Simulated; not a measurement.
InTe:

```
Te In
1.0
     3.88236    0.00000    0.00000
     0.00000    3.88236    0.00000
     0.00000    0.00000    3.88236
Te In
1 1
Direct
  0.50000 0.50000 0.50000
  0.00000 0.00000 0.00000
```

The cell comes from a database or a generator and needn't be the stable form of this composition.

- Program: an electronic-structure code
- Task: relaxation of cell and atoms
- Functional: PBE0
- Potentials or basis: built-in PAW
- Cutoff: 420 eV (not typed: the program's choice for these potentials)
- k mesh: 4 × 4 × 4
- Occupations: fermi-dirac, width 0.05 eV
- Spin: no spin polarisation

At the start: volume 29.26 Å³/atom.

Where does the relaxation end?

It ends after 4 steps and the volume is 28.21 Å³/atom (-3.6 %); space group Pm-3m (No. 221, to 0.05 Å).

Step by step:
```csv
step,energy change (eV),largest force (eV/Å),volume (Å³)
1,0.0000,0.0000,58.52
2,-0.0114,0.0000,56.31
3,-0.0114,0.0000,56.43
4,-0.0110,0.0000,56.43
```

Final structure:
```
CELL_PARAMETERS angstrom
3.83563 0.00000 0.00000
0.00000 3.83563 0.00000
0.00000 0.00000 3.83563
ATOMIC_POSITIONS crystal
Te 0.50000 0.50000 0.50000
In 0.00000 0.00000 0.00000
```

Caveat: the k mesh is coarse (spacing up to 0.40 Å⁻¹), so the values aren't converged, least of all with exact exchange; the plane-wave basis is chosen anew once the cell has moved, so the energies of steps on either side of that aren't comparable; the PAW data sets come from PBE, with cores solved anew for the run's functional, which leaves a small shift of forces and pressure.

The PBE0 cell relaxation behind this (2 atoms in its input) took 38 s on one NVIDIA H100 GPU, with 2 threads of AMD EPYC 7R13 (Zen 3). The host was shared with other jobs. The program was a development build.
